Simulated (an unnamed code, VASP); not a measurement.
# Two plane-wave programs on TiS2

```xyz
12
Lattice="0.0000 4.8050 4.8050 4.8050 0.0000 4.8050 4.8050 4.8050 0.0000" Properties=species:S:1:pos:R:3 pbc="T T T"
Ti    3.6037    3.6037    1.2012
Ti    3.6037    1.2012    3.6037
Ti    1.2012    3.6037    3.6037
Ti    1.2012    1.2012    1.2012
S     3.6124    3.6124    3.6124
S     8.4000    6.0149    6.0149
S     6.0149    6.0149    8.4000
S     6.0149    8.4000    6.0149
S     8.4000    8.4000    8.4000
S     3.6124    5.9975    5.9975
S     5.9975    3.6124    5.9975
S     5.9975    5.9975    3.6124
```

Alike in both runs: functional PBE; dispersion D3(BJ); k mesh 6 × 6 × 6; occupations gaussian, width 0.1 eV; no spin polarisation.

The unnamed code relaxed the structure, and its values are those at the end. VASP's run is a single point on that final structure, the one shown.

|  | VASP | unnamed code |
| --- | --- | --- |
| version | VASP 6.6.1 | unnamed code |
| potentials or method | VASP PAW PBE potentials, release 64 (Ti_sv, S) | scalar-relativistic, plane waves, PAW |
| plane-wave cutoff (eV) | 520 | 420 |
| valence electrons in the cell | 96 | 96 |

The unnamed code gave:

| Quantity | Value |
| --- | --- |
| gap on the k mesh at the Fermi level (eV) | none |
| pressure (GPa) | 0.0 |

Question: What did VASP give for the same quantities?

Answer: gap on the k mesh at the Fermi level (eV): none; pressure (GPa): -0.1.

A gap of «none» marks a metal or a gap that the smearing closes. The functional is the same, so the differences come from potentials, cutoffs and numerics.

Caveats: pairwise dispersion overbinds metals, which lowers pressure and volume.

Time and hardware:

- unnamed code: 16 s of wall time on 8 threads (processor not recorded), started by `dft run input.yaml --threads 8 --pin off --max-ram 22528MiB --backend cpu --events-out ev --progress --plain --runs-dir out`.

Each time is that of a single run on a shared host, so it is rough. The unnamed code's time covers its whole relaxation, of 6 steps. The unnamed code was a development build. These times show the scale of the cost.
